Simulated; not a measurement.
**TiOs: the effect of functional**

Crystal: TiOs.

```xyz
2
Lattice="3.0800 0.0000 0.0000 0.0000 3.0800 0.0000 0.0000 0.0000 3.0800" Properties=species:S:1:pos:R:3 pbc="T T T"
Os    0.0000    0.0000    0.0000
Ti    1.5400    1.5400    1.5400
```

Alike in all runs:

```yaml
Program: an electronic-structure code
Task: band structure
Potentials_or_basis: all-electron LAPW, scalar-relativistic
Basis_error_allowed: 0.001 eV/atom
k_mesh: 9 × 9 × 9
Occupations: fermi-dirac, width 0.05 eV
Spin: no spin polarisation
```

```csv
functional,cutoff,pressure (GPa)
PBEsol,275 eV (chosen from the basis error),?
LDA,274 eV (chosen from the basis error),-10.1
r2SCAN,275 eV (chosen from the basis error),0.5
```

**Question.** What does the run with functional PBEsol give?

**Answer.** Pressure -4.5 GPa.

Cost: 3 timed runs behind this (inputs of 2 atoms) took 16 to 20 s of wall time each, on one thread of Arm Neoverse V1. The hosts were shared, so the times are rough. The program was a development build.
